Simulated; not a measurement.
# CaC2 under changes of volume

One of the cells (16.544 Å³/atom); the others are scaled copies at fixed shape and fractional positions:

```
Ca C
1.0
    -1.89488    2.44326    2.68013
     1.89488   -2.44326    2.68013
     1.89488    2.44326   -2.68013
Ca C
1 2
Direct
  0.00000 0.00000 0.00000
  0.62876 0.50000 0.12876
  0.37124 0.50000 0.87124
```

The cell comes from a database or a generator and needn't be the stable form of this composition.

| Quantity | Value |
| --- | --- |
| Program | unnamed code |
| Functional | PBE |
| Potentials or basis | built-in PAW |
| Cutoff | 420 eV (not typed: the program's choice for these potentials) |
| k mesh | 9 × 9 × 9 |
| Occupations | fermi-dirac, width 0.05 eV |
| Spin | no spin polarisation |

```csv
volume (Å³/atom),energy over the lowest point (meV/atom),pressure (GPa),gap on the mesh (eV),largest force (eV/Å)
15.552,17.50,6.2,2.32,1.746
15.882,7.22,3.8,2.35,1.091
16.213,1.54,1.7,2.38,0.477
16.544,0.00,-0.2,2.40,0.099
16.875,2.23,-1.9,2.42,0.640
17.206,?,?,?,?
17.537,16.66,-5.0,2.46,1.627
```

Problem. What does the run at 17.206 Å³/atom give?

Solution. Energy over the lowest point 7.89 meV/atom; pressure -3.5 GPa; gap on the mesh 2.44 eV; largest force 1.149 eV/Å.

Worked out: A Birch-Murnaghan fit of order 3 (a polynomial in V^(-2/3)) to the other rows has its minimum at 16.51 Å³/atom with B0 = V·E''(V) = 92 GPa and B' = 3.9 at fixed shape and positions, which overstates the stiffness. It gives 7.90 meV/atom at 17.206 Å³/atom, against the run's 7.89, and -dE/dV = -3.5 GPa, against -3.5. A straight line through the other rows of the gap, of slope 1.15 eV per unit of ln V, gives 2.44 eV, against the run's 2.44.

Energies are extrapolated to zero smearing.

Caveats: odd divisions of the mesh miss points on the zone boundary, where band edges often lie, so the gap on the mesh can be too wide; forces of over 1 eV/Å show positions far from the minimum, so gaps and moduli don't describe the material at rest (some runs).

A mesh can miss the band edges.

Time and hardware: 7 timed runs behind this (PBE single point; inputs of 3 atoms) needed 1 to 1.6 s of wall time each (median 1.2 s), on 2 threads of Intel Xeon Platinum 8581C (Emerald Rapids). Launch command: `dft run input.yaml --threads 2 --pin off --max-ram 5120MiB --backend cpu --events-out ev --progress --plain --runs-dir out`. The hosts were shared, and the program was a development build.
